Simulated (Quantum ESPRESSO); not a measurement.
TlBr:

```
CELL_PARAMETERS angstrom
3.98000 0.00000 0.00000
0.00000 3.98000 0.00000
0.00000 0.00000 3.98000
ATOMIC_POSITIONS crystal
Tl 0.00000 0.00000 0.00000
Br 0.50000 0.50000 0.50000
```

Base run:

| Property | Result |
| --- | --- |
| Program | Quantum ESPRESSO 7.5 |
| Functional | AM05 |
| Potentials or basis | PseudoDojo 0.4.1 SR PBE standard |
| Cutoff | 844 eV |
| Density cutoff | 3374 eV |
| k mesh | 6 × 6 × 6, shifted |
| Occupations | fermi-dirac, width 0.05 eV |
| Spin | no spin polarisation |

Its results: pressure -0.2 GPa; electronic dielectric tensor (diagonal) 6.08.

Q: The run is repeated on the same cell with these changes: functional from AM05 to PBE. What comes out?

A: Pressure 1.2 GPa; electronic dielectric tensor (diagonal) 5.99.

PBE binds less tightly than AM05, so the same cell stands under more pressure.

Caveats: the potentials were made for another functional, which shifts forces and pressure (some runs).

Of two timed runs behind this (inputs of 2 atoms), the shorter took 2.5 min of wall time and the longer 3 min, on one thread of Intel Xeon at 2.5 GHz (Skylake/Cascade Lake). The hosts were shared with other jobs, which can slow a run.
